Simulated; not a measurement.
## Al3GaN4: moving Al off its site

Al3GaN4, Pm, a = 5.083 Å, b = 3.151 Å, c = 5.455 Å, β = 90.0°. The structure is a Materials Project entry; whether it is the stable form wasn't checked. The program: PBE, PAW, 420 eV, Γ-centred 6×8×4 mesh on 8 atoms, Gaussian smearing 0.05 eV; no spin polarisation.

```yaml
crystal:
  lattice:
    - [5.08300, 0.00000, -0.00018]
    - [0.00000, 3.15106, 0.00000]
    - [-0.00358, 0.00000, 5.45540]
  atoms:
    - { symbol: Al, position: [0.50017, 0.50000, 0.16730] }
    - { symbol: Al, position: [0.00065, 0.50000, 0.83503] }
    - { symbol: Al, position: [0.00094, 0.00000, 0.33148] }
    - { symbol: Ga, position: [0.49941, 0.00000, 0.66622] }
    - { symbol: N, position: [0.11010, 0.00000, 0.66627] }
    - { symbol: N, position: [0.12283, 0.50000, 0.16717] }
    - { symbol: N, position: [0.62584, 0.50000, 0.84123] }
    - { symbol: N, position: [0.62366, 0.00000, 0.32529] }
```

Atom 1 (Al) moves by x along the unit vector (-0.814, 0.000, -0.581), with its periodic images; all else is held. y is the free energy of the cell over the start, F the force along the path summed over the moved atoms.

| x (Å) | y (meV) | F (eV/Å) |
| --- | --- | --- |
| -0.200 | 362.9 | 3.46 |
| -0.150 | 208.8 | 2.69 |
| -0.100 | 94.9 | 1.86 |
| -0.050 | 24.2 | 0.96 |
| 0.000 | 0.0 | 0.00 |
| 0.050 | 25.2 | -1.02 |
| 0.100 | 103.0 | -2.10 |
| 0.150 | 236.4 | -3.25 |
| 0.175 | 325.0 | -3.85 |
| 0.200 | ? | ? |

**Question.** Fit y = c2 x² + c3 x³ + c4 x⁴ to the energies of the other rows, give the force constant, and predict energy and force of the missing row.

**Answer.** Least squares on the rows shown. y = 9894.9 x² + 4100.1 x³ − 48.418 x⁴. The force constant is 2 c2 = 19.8 eV/Å² (for all images moving together, not for a lone atom). The force −dy/dx at the missing row is -4.45 eV/Å (computed -4.46). At x = 0.200 the fit asked for gives 428.5 meV. The run gave 428.8 meV, so the fit is 0.3 meV too low, a small miss on the scale of the series.

Cost: 10 runs of about 3.4 core-minutes in all, on Intel Xeon Processor @ 2.70GHz (shared hosts).